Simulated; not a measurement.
# Pd: the effect of functional

Pd:

```xyz
1
Lattice="-1.5510 1.5510 1.5510 1.5510 -1.5510 1.5510 1.5510 1.5510 -1.5510" Properties=species:S:1:pos:R:3 pbc="T T T"
Pd    0.0000    0.0000    0.0000
```

This isn't the form of Pd at room conditions, which is fcc.

The cell isn't the ideal one: volume scaled by 0.96.

Alike in all runs:

| Property | Result |
| --- | --- |
| Program | unnamed code |
| Task | single point |
| Potentials or basis | all-electron LAPW, scalar-relativistic |
| Cutoff | 281 eV (chosen from the basis error) |
| Basis error allowed | 0.001 eV/atom |
| k mesh | 12 × 12 × 12 |
| Occupations | fermi-dirac, width 0.05 eV |
| Spin | no spin polarisation |

Question: One run gave: pressure 1.3 GPa. Which functional did it use?
A. PBEsol
B. LDA
C. r2SCAN

Answer: C.

| functional | pressure (GPa) |
| --- | --- |
| LDA | -9.1 |
| PBEsol | -3.5 |
| r2SCAN | 1.3 |

Wall times: LDA single point, 6.2 s; PBEsol single point, 6.8 s; r2SCAN single point, 7.5 s. They ran on one thread of AMD EPYC 7R43 (Zen 3). This isn't a like-for-like benchmark. The hosts were shared with other jobs. The program was a development build.
